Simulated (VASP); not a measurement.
# HfO2 (Fm-3m) in VASP: single point with PBE

Aim: the single point of HfO2 with PBE.

Everything below comes from runs of VASP 6.6.1. Logs are shortened: lines on timing, memory, paths and dates and some standing lists are left out, and cuts for length are marked.

## (1) Starting point

Symmetry: Fm-3m, No. 225, cubic system. The conventional cell has a = 5.115 Å, b = 5.115 Å, c = 5.115 Å, α = 90.00°, β = 90.00°, γ = 90.00°. Hf (site symmetry m-3m) is surrounded by 8 O at 2.21 Å. O (site symmetry -43m) has 4 Hf at 2.21 Å as nearest neighbours.

Measurements of this composition are mostly on another form, of space group No. 14.

## (2) Single point, PBE

INCAR reads:

```
SYSTEM = HfO2
  ALGO = Normal
  EDIFF = 1E-6
  ENCUT = 520
  GGA = PE
  ISIF = 2
  ISMEAR = 0
  LASPH = .TRUE.
  LCHARG = .FALSE.
  LREAL = .FALSE.
  LWAVE = .FALSE.
  NBANDS = 18
  NELM = 100
  PREC = Accurate
  SIGMA = 0.02
```

KPOINTS reads:

```
k-points
0
G
  3 3 3
  0 0 0
```

POSCAR reads:

```
HfO2
1.0
    0.0000000000      2.5575000000      2.5575000000
    2.5575000000      0.0000000000      2.5575000000
    2.5575000000      2.5575000000      0.0000000000
Hf O
1 2
Direct
    0.0000000000      0.0000000000      0.0000000000
    0.7500000000      0.7500000000      0.7500000000
    0.2500000000      0.2500000000      0.2500000000
```

Potentials or basis: VASP PAW PBE potentials, release 64 (Hf_pv, O).

Run with:

```sh
cat potpaw_PBE.64/Hf_pv/POTCAR potpaw_PBE.64/O/POTCAR > POTCAR
mpirun -np 1 vasp_std > vasp.out
```

OUTCAR:

```text
SYSTEM = HfO2
   EDIFF = 1E-6
   ENCUT = 520
   GGA = PE
   ISIF = 2
   ISMEAR = 0
   LASPH = .TRUE.
   LREAL = .FALSE.
   NELM = 100
   PREC = Accurate

 ion  position               nearest neighbor table
   1  0.000  0.000  0.000-   2 2.21   2 2.21   2 2.21   2 2.21   3 2.21   3 2.21   3 2.21   3 2.21

   2  0.750  0.750  0.750-   1 2.21   1 2.21   1 2.21   1 2.21
   3  0.250  0.250  0.250-   1 2.21   1 2.21   1 2.21   1 2.21

  LATTYP: Found a face centered cubic cell.
 ALAT       =     5.1150000000

  Lattice vectors:

 A1 = (   0.0000000000,   2.5575000000,   2.5575000000)
 A2 = (   2.5575000000,   0.0000000000,   2.5575000000)
 A3 = (   2.5575000000,   2.5575000000,   0.0000000000)

Analysis of symmetry for initial positions (statically):
=====================================================================
 Subroutine PRICEL returns:
 Original cell was already a primitive cell.

 Routine SETGRP: Setting up the symmetry group for a
 face centered cubic supercell.

 Subroutine GETGRP returns: Found 48 space group operations
 (whereof 48 operations were pure point group operations)
 out of a pool of 48 trial point group operations.

The static configuration has the point symmetry O_h .

Analysis of symmetry for dynamics (positions and initial velocities):
=====================================================================
 Subroutine PRICEL returns:
 Original cell was already a primitive cell.

 Routine SETGRP: Setting up the symmetry group for a
 face centered cubic supercell.

 Subroutine GETGRP returns: Found 48 space group operations
 (whereof 48 operations were pure point group operations)
 out of a pool of 48 trial point group operations.

The dynamic configuration has the point symmetry O_h .

 Subroutine INISYM returns: Found 48 space group operations
 (whereof 48 operations are pure point group operations),
 and found     1 'primitive' translations

----------------------------------------------------------------------------------------

                                     Primitive cell

  volume of cell :      33.4562

  direct lattice vectors                    reciprocal lattice vectors
     0.000000000  2.557500000  2.557500000    -0.195503421  0.195503421  0.195503421
     2.557500000  0.000000000  2.557500000     0.195503421 -0.195503421  0.195503421
     2.557500000  2.557500000  0.000000000     0.195503421  0.195503421 -0.195503421

  length of vectors
     3.616851186  3.616851186  3.616851186     0.338621859  0.338621859  0.338621859

  position of ions in fractional coordinates (direct lattice)
     0.000000000  0.000000000  0.000000000
     0.750000000  0.750000000  0.750000000
     0.250000000  0.250000000  0.250000000

  ion indices of the primitive-cell ions
   primitive index   ion index
                 1           1
                 2           2
                 3           3

----------------------------------------------------------------------------------------

 KPOINTS: k-points

Automatic generation of k-mesh.
 Grid dimensions read from file:
 generate k-points for:    3    3    3

 Generating k-lattice:

  Cartesian coordinates                     Fractional coordinates (reciprocal lattice)
    -0.065167807  0.065167807  0.065167807     0.333333333  0.000000000  0.000000000
     0.065167807 -0.065167807  0.065167807     0.000000000  0.333333333  0.000000000
     0.065167807  0.065167807 -0.065167807     0.000000000  0.000000000  0.333333333

  Length of vectors
     0.112873953  0.112873953  0.112873953

  Shift w.r.t. Gamma in fractional coordinates (k-lattice)
     0.000000000  0.000000000  0.000000000

 Subroutine IBZKPT returns following result:
 ===========================================

 Found      4 irreducible k-points:

 Following reciprocal coordinates:
            Coordinates               Weight
  0.000000  0.000000  0.000000      1.000000
  0.333333  0.000000  0.000000      8.000000
  0.333333  0.333333  0.000000      6.000000
 -0.333333  0.333333  0.000000     12.000000
   k-points           NKPTS =      4   k-points in BZ     NKDIM =      4   number of bands    NBANDS=     18
   number of dos      NEDOS =    301   number of ions     NIONS =      3
   total plane-waves  NPLWV =  21952
   dimension x,y,z NGX =    28 NGY =   28 NGZ =   28
   dimension x,y,z NGXF=    56 NGYF=   56 NGZF=   56
   ions per type =               1   2
   NGX,Y,Z   is equivalent  to a cutoff of  12.87, 12.87, 12.87 a.u.
   NGXF,Y,Z  is equivalent  to a cutoff of  25.74, 25.74, 25.74 a.u.
 SYSTEM =  HfO2
   PREC   = accura    normal or accurate (medium, high low for compatibility)
   ISTART =      0    job   : 0-new  1-cont  2-samecut
   ICHARG =      2    charge: 1-file 2-atom 10-const
   ISPIN  =      1    spin polarized calculation?
   LNONCOLLINEAR =      F non collinear calculations
   LSORBIT =      F    spin-orbit coupling
   LASPH  =      T    aspherical Exc in radial PAW
   ENCUT  =  520.0 eV  38.22 Ry    6.18 a.u.   6.72  6.72  6.72*2*pi/ulx,y,z
   NELM   =    100;   NELMIN=  2; NELMDL= -5     # of ELM steps
   EDIFF  = 0.1E-05   stopping-criterion for ELM
[... 8 lines left out ...]
   TEBEG  =    0.0;   TEEND  =   0.0 temperature during run
   PSTRESS=    0.0 pullay stress
   NELECT =      22.0000    total number of electrons
   NUPDOWN=      -1.0000    fix difference up-down
   EMIN   =  10.00;   EMAX   =-10.00  energy-range for DOS
   EFERMI =   0.00;   METHOD = LEGACY
   ISMEAR =     0;   SIGMA  =   0.02  broadening in eV -4-tet -1-fermi 0-gaus
   EFERMI_NEDOS =   21; number of points for ismear=-14 and -15
   IALGO  =     38    algorithm
   IMIX   =      4    mixing-type and parameters
     AMIX     =   0.40;   BMIX     =  1.00
     AMIX_MAG =   1.60;   BMIX_MAG =  1.00
  volume/ion in A,a.u.               =      11.15        75.26
  Fermi-wavevector in a.u.,A,eV,Ry     =   1.423607  2.690227 27.574337  2.026657
  Thomas-Fermi vector in A             =   2.544186
   LORBIT       =      0    0 simple, 1 ext, 2 COOP (PROOUT), +10 PAW based schemes
   GGA     = PE    functional components
   LHFCALC =     F    Hartree Fock is set to
   AEXX    =    0.0000 exact exchange contribution
   IVDW    =     0    specifies the selected vdW correction
   LEPSILON=     F    determine dielectric tensor
   LRPA    =     F    only Hartree local field effects (RPA)
 non-spin polarized calculation
 Gauss-broadening in eV      SIGMA  =   0.02
  energy-cutoff  :      520.00
  volume of cell :       33.46
 maximum number of plane-waves:       906
   NGX = 13   NGY = 13   NGZ = 13

 number of electron      21.9999993 magnetization

 Free energy of the ion-electron system (eV)
  ---------------------------------------------------
  ext. energy  EPLUGINS =         0.00000000
  ---------------------------------------------------
  free energy    TOTEN  =       -30.22393507 eV

  energy without entropy =      -30.22393507  energy(sigma->0) =      -30.22393507

 E-fermi :   3.6736     XC(G=0): -11.6942

 val. band max:        3.4655487829   @ k =   0.0000   0.0000   0.0000
 cond. band min:       7.8704078537   @ k =   0.0000   0.0000   0.0000
 fundamental gap:      4.4048590707
 Fermi energy:         3.6736100642

 k-point     1 :       0.0000    0.0000    0.0000
  band No.  band energies     occupation
      1     -25.7550      2.00000
      2     -25.7550      2.00000
      3     -25.7550      2.00000
      4     -14.5093      2.00000
      5     -11.6063      2.00000
      6      -1.1237      2.00000
      7      -1.1237      2.00000
      8      -1.1237      2.00000
      9       3.4655      2.00000
     10       3.4655      2.00000
     11       3.4655      2.00000
     12       7.8704      0.00000
     13       7.8704      0.00000
     14       9.6860      0.00000
     15      14.1485      0.00000
     16      14.1485      0.00000
     17      14.1485      0.00000
     18      17.4251      0.00000

 k-point     2 :       0.3333    0.0000    0.0000
  band No.  band energies     occupation
      1     -26.0451      2.00000
      2     -25.7882      2.00000
      3     -25.7882      2.00000
      4     -13.5437      2.00000
      5     -12.2593      2.00000
      6      -0.3593      2.00000
      7      -0.3593      2.00000
      8       0.8170      2.00000
      9       1.5670      2.00000
     10       2.4302      2.00000
     11       2.4302      2.00000
     12       8.6441      0.00000
     13       8.6441      0.00000
     14      10.7535      0.00000
     15      13.2473      0.00000
     16      13.2473      0.00000
     17      13.4039      0.00000
     18      15.9396      0.00000

 k-point     3 :       0.3333    0.3333    0.0000
  band No.  band energies     occupation
      1     -26.0636      2.00000
      2     -25.8369      2.00000
      3     -25.8369      2.00000
      4     -13.0579      2.00000
      5     -12.5590      2.00000
      6      -1.1196      2.00000
      7      -0.0356      2.00000
      8      -0.0356      2.00000
      9       2.3826      2.00000
     10       3.1372      2.00000
     11       3.1372      2.00000
     12       8.2028      0.00000
     13       8.9608      0.00000
     14      11.8535      0.00000
     15      12.2119      0.00000
     16      12.2119      0.00000
     17      13.4591      0.00000
     18      17.3379      0.00000

 k-point     4 :      -0.3333    0.3333    0.0000
  band No.  band energies     occupation
      1     -26.0251      2.00000
      2     -25.9999      2.00000
      3     -25.8292      2.00000
      4     -12.8235      2.00000
      5     -12.5654      2.00000
      6      -1.2160      2.00000
      7      -0.0086      2.00000
      8       0.9027      2.00000
      9       1.4448      2.00000
     10       2.8444      2.00000
     11       3.4341      2.00000
     12       8.3513      0.00000
     13       9.3080      0.00000
     14      10.9824      0.00000
     15      11.2922      0.00000
     16      12.4518      0.00000
     17      15.8717      0.00000
     18      17.1523      0.00000

------------------------ aborting loop because EDIFF is reached ----------------------------------------

  FORCE on cell =-STRESS in cart. coord.  units (eV):
  Direction    XX          YY          ZZ          XY          YZ          ZX
  --------------------------------------------------------------------------------------
  -------------------------------------------------------------------------------------
  Total       -1.2541749     -1.2541749     -1.2541749      0.0000000      0.0000000      0.0000000
  in kB      -60.0608886    -60.0608886    -60.0608886      0.0000000      0.0000000      0.0000000
  external PRESSURE =     -60.0608886 kB  Pullay stress =       0.0000000 kB

 VOLUME and BASIS-vectors are now :
 -----------------------------------------------------------------------------
  energy-cutoff  :      520.00
  volume of cell :       33.46
      direct lattice vectors                 reciprocal lattice vectors
     0.000000000  2.557500000  2.557500000    -0.195503421  0.195503421  0.195503421
     2.557500000  0.000000000  2.557500000     0.195503421 -0.195503421  0.195503421
     2.557500000  2.557500000  0.000000000     0.195503421  0.195503421 -0.195503421

 POSITION                                       TOTAL-FORCE (eV/Angst)
 -----------------------------------------------------------------------------------
      0.00000      0.00000      0.00000         0.000000      0.000000     -0.000000
      3.83625      3.83625      3.83625         0.000000     -0.000000      0.000000
      1.27875      1.27875      1.27875        -0.000000      0.000000     -0.000000
 -----------------------------------------------------------------------------------
    total drift:                                0.000000      0.000000      0.000000

  FREE ENERGIE OF THE ION-ELECTRON SYSTEM (eV)
  ---------------------------------------------------
  free  energy   TOTEN  =       -30.2239350713 eV

  energy  without entropy=      -30.2239350713  energy(sigma->0) =      -30.22393507
```

Run time: 3.8 s. Hardware: 1 thread of Intel Xeon Platinum 8488C (Sapphire Rapids), shared host; peak memory 0.15 GiB.

Results:

```
Free energy            : -30.2239 eV
Pressure               : -6.0 GPa
Band gap on the k mesh : 4.40 eV, direct
```

Caveat: the k mesh is coarse (spacing up to 0.71 Å⁻¹), so the values aren't converged; spin-orbit coupling is left out, which moves the levels of the heavy elements; an odd mesh through Γ misses points on the zone boundary, where band edges often lie.
